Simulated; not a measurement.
The cell is COD entry 9000107, as deposited and not checked against the literature; nothing was relaxed.

An input for ZnS and the output that it gave: DFT, PBE, all-electron PAW with datasets made for the crystal, scalar-relativistic.

Command: `dft run input.yaml --threads 1 --pin off --max-ram 2048MiB --backend cpu --events-out ev --progress --plain --runs-dir out` The run took about 10 s on 1 thread of a shared machine.

```yaml
crystal:
  lattice:
    - [0.0, 2.70465, 2.70465]
    - [2.70465, 0.0, 2.70465]
    - [2.70465, 2.70465, 0.0]
  atoms:
    - { symbol: Zn, position: [0.0, 0.0, 0.0] }
    - { symbol: S, position: [0.75, 0.75, 0.75] }
kpoints:
  mp_grid: { grid: [8, 8, 8] }
  band_path:
    path:
      - [0.0, 0.0, 0.0]
      - [-0.5, -0.5, 0.0]
      - [-0.375, -0.375, 0.25]
      - [-0.375, 0.0, 0.375]
      - [0.0, 0.0, 0.0]
      - [0.0, 0.0, 0.5]
      - [-0.5, -0.25, 0.25]
      - [-0.5, -0.5, 0.0]
    npoints: 8
scf:
  occupations: { method: fermi_dirac, width: 0.01 }
hamiltonian:
  xc: pbe
  pseudopotentials: { kind: all_electron, datasets: crystal }
output:
  forces: true
  stress: true
  eigenvalues: true
  efg: { contact_densities: true }
```

Output:

```
hamiltonian.pseudopotentials.datasets: crystal makes datasets for this crystal and solves the spheres of its atoms anew in each pass: cutoff 280.0 eV, the density's 1120.0 eV; for an error of 0.50 meV an atom under PBE, 1.0 meV for the cell; an energy difference from a run of another recipe may be off by several times the error for the cell, under r2SCAN by more, where some 0.1 meV an atom stays at smaller errors; S in spheres of 1.064 Å, 6 of its electrons in bands; Zn in spheres of 1.270 Å, 12 of its electrons in bands, 8 on its site; only band paths and densities of states list, in semicore columns, the levels of the semicore shells that are solved separately: 3s of Zn, 3p of Zn
Engine: dft
Pseudopotentials: kind: all_electron
Pseudopotential: Zn, paw, valence charge 20, recommended cutoff 280 eV (normal), Koelling and Harmon's equation, gaussian nucleus
Pseudopotential: S, paw, valence charge 6, recommended cutoff 280 eV (normal), Koelling and Harmon's equation, gaussian nucleus
Functional definition: PBE
  parameter kappa = 0.804
  parameter beta = 0.06672455060314922
  exchange = pbe_x(kappa = kappa, mu = beta*pi^2/3)
  correlation = pbe_c(beta = beta)
Crystal: 2 atoms, lattice volume = 39.570 Å³
Basis set: ecut = 280 eV, 411 PW (Γ), exchange–correlation on 48×48×48 points (8 copies of the dense FFT grid, shifted against one another)
Bands: 13, of which v1, the nominal top of the filled ones, is band 9 counted from 1 (8 counted from 0)
Symmetry: 24 space group operations
Space group: F-43m (ITA 216), of the structure as read, at distance tolerance 3.4e-5 Å
k-points: 29 of 512 (time reversal used)
Non-local potential: Zn, projectors of the file, l = 0: 1, l = 1: 1, l = 2: 2
Non-local potential: S, projectors of the file, l = 0: 1, l = 1: 1, l = 2: 2
PAW form: soft (Blöchl's): semilocal exchange-correlation on the pseudo side does not see the compensation charge
PAW one-centre angular grid: Zn, 590 points (default); XC on its mesh's 1897 points in the sphere
PAW one-centre angular grid: S, 110 points (default); XC on its mesh's 1903 points in the sphere
Initial density: superposition of atomic densities (neutral atoms: chi_scale 0, normalization atom)
Initial wavefunctions: pseudopotential atomic-orbital guess
Functional: x = pbe(κ = 0.804, μ = 0.2195149727645171), c = pbe(β = 0.06672455060314922)
iter 1 solved again at ethr=7.16e-3 eV; its pass at ethr=1.00e-1 eV (dr2=1.29e0 eV) is discarded
SCF iter   1: F=—  HF=-59737.684454 eV  |F-HF|=—  |Δ(HF+E_count)|=         —  Δρ=4.40e-2  dr2=1.27e0  ethr=7.16e-3  ⟨swp⟩=2.1  Hψ=2087  notcnv=0
preconditioner: auto → none  [insulator: Δε(μ)=2.340 eV  Ē_g=11.594 eV  σ=0.010 eV  W_gap=1.00  n_scr=14 (ndim 8)  ℏωp=25.0 eV  f_vac=0.000  D(μ)=0.00/eV (n_scr^D=0)  ε∞_Penn≈5.7]
iter 2 solved again at ethr=4.53e-4 eV; its pass at ethr=7.07e-3 eV (dr2=8.16e-2 eV) is discarded
SCF iter   2: F=—  HF=-59737.361494 eV  |F-HF|=—  |Δ(HF+E_count)|=   3.23e-1  Δρ=1.77e-2  dr2=8.23e-2  ethr=4.53e-4  ⟨swp⟩=2.2  Hψ=1754  notcnv=0  defer=1
SCF iter   3: F=—  HF=-59737.338169 eV  |F-HF|=—  |Δ(HF+E_count)|=   2.33e-2  Δρ=9.35e-3  dr2=2.78e-2  ethr=4.53e-4  ⟨swp⟩=3.0  Hψ=1102  notcnv=0  defer=1
SCF iter   4: F=—  HF=-59737.335741 eV  |F-HF|=—  |Δ(HF+E_count)|=   2.43e-3  Δρ=4.05e-3  dr2=5.42e-3  ethr=1.55e-4  ⟨swp⟩=3.0  Hψ=1243  notcnv=0  defer=1
SCF iter   5: F=—  HF=-59737.332702 eV  |F-HF|=—  |Δ(HF+E_count)|=   3.04e-3  Δρ=9.31e-4  dr2=2.72e-4  ethr=3.01e-5  ⟨swp⟩=3.0  Hψ=936  notcnv=0
SCF iter   6: F=—  HF=-59737.333887 eV  |F-HF|=—  |Δ(HF+E_count)|=   1.18e-3  Δρ=1.70e-4  dr2=6.14e-6  ethr=1.51e-6  ⟨swp⟩=3.1  Hψ=1235  notcnv=0  defer=1
SCF iter   7: F=—  HF=-59737.333892 eV  |F-HF|=—  |Δ(HF+E_count)|=   5.71e-6  Δρ=5.76e-5  dr2=1.06e-6  ethr=3.41e-8  ⟨swp⟩=3.0  Hψ=879  notcnv=0
SCF iter   8: F=—  HF=-59737.333892 eV  |F-HF|=—  |Δ(HF+E_count)|=   4.70e-7  Δρ=1.46e-5  dr2=5.19e-8  ethr=5.87e-9  ⟨swp⟩=3.0  Hψ=806  notcnv=0
SCF iter   9: F=-59737.333892 eV  HF=-59737.333892 eV  |F-HF|=7.01e-9  |Δ(HF+E_count)|=   3.14e-9  Δρ=3.26e-6  dr2=2.37e-9  ethr=2.88e-10  ⟨swp⟩=3.0  Hψ=889  notcnv=0
SCF 1 converged in 9 iterations: F = -59737.333890 eV  dr2 = 2.37e-9
  Residual-converged pass: ⟨swp⟩=2.4  Hψ=650  notcnv=0  max |occ|·‖R‖ = 5.2e-6 eV (tolerance 5.3e-6 eV)  dr2=2.40e-9  dr2_onsite=1.68e-8  max |Δocc| = 0.0e0
  greatest PAW one-centre occupation: 0.976 electrons in one spin orbital (limit 2), on the Zn atom at site 0 (counted from 0), in its partial waves of l = 2
NSCF: frozen V_eff on 57 k-points
SCF converged after 9 iterations
Free energy (F): -59737.333890 eV
Harris-Foulkes:  -59737.333890 eV  (|F-HF|=7.01e-9)
Internal energy: -59737.333890 eV  (E = F + TS)
E sigma→0 (E₀):  -59737.333890 eV
Past the cutoff: the bands carry plane waves up to 1.75 times it, of which those up to 1.5 times it add -0.000281 eV an atom, each by itself; the spheres take 0.000300 eV an atom off the energy for waves past 1.75 times it
By the cutoff:   a pressure is off by up to 0.007 GPa (1.2 times the spheres' own share and the shells' term, over an atom's volume, and 0.004 GPa: a bound that held against runs at twice the plane waves)
Past the cutoffs: a stress includes 0.0025 GPa for waves and charges beyond them, in addition to the slope of what the spheres take
In the spheres:  the bands' charges fall short by 2.6e-6 e at most (sound up to 1e-3), those of shells solved beside the bands by 2.1e-8 e (sound up to 5e-4)
Fermi energy:    8.323377 eV
--- Per-component energies (eV) ---
  The terms above E_closure are by the made datasets' own strengths, without shells solved beside the bands.
--- Forces (eV/Å), atoms counted from 1 ---
  atom   1  Zn    -0.00000000    -0.00000000     0.00000000
  atom   2  S      0.00000000     0.00000000    -0.00000000
  max |Σ_I F_I| component: 1.43e-16 eV/Å
--- Stress (GPa, compression-positive) ---
        1.384202       0.000000      -0.000000
       -0.000000       1.384202       0.000000
       -0.000000       0.000000       1.384202
  P = ⅓ Tr σ = 1.3842 GPa (13.842 kbar)
  It holds what live shells' own plane waves past their cutoff add
--- PAW observables at the nuclei: V_zz in 10²¹ V/m², potentials from the cell's mean, atoms counted from 1 ---
  atom   1  Zn V_zz =    +0.000000   η = 0.0000   by run symmetry: forbidden
            electrostatic potential = -3941.463547 V   contact ρ = 166675.124506 e/Å³
  atom   2  S  V_zz =    +0.000000   η = 0.0000   by run symmetry: forbidden
            electrostatic potential = -1632.858599 V   contact ρ = 19783.204596 e/Å³
--- Band table (eV; the first three rows and the last of 29) ---
  k-point 0: bands = ["-5.8511", "0.9451", "0.9451", "0.9451", "1.4407", "1.4407", "7.2680", "7.2680", "7.2680", "9.3678", "13.6427"]
  k-point 1: bands = ["-5.7349", "0.9465", "0.9660", "0.9660", "1.4391", "1.4391", "6.1570", "7.1216", "7.1216", "10.1876", "13.5497"]
  k-point 2: bands = ["-5.4315", "0.9945", "1.0118", "1.0118", "1.4423", "1.4423", "4.4455", "6.8025", "6.8025", "10.7333", "14.1824"]
  k-point 28: bands = ["-4.6128", "1.0777", "1.2256", "1.3825", "1.4039", "1.8382", "2.6971", "4.5372", "4.5690", "12.9594", "13.2820"]
```
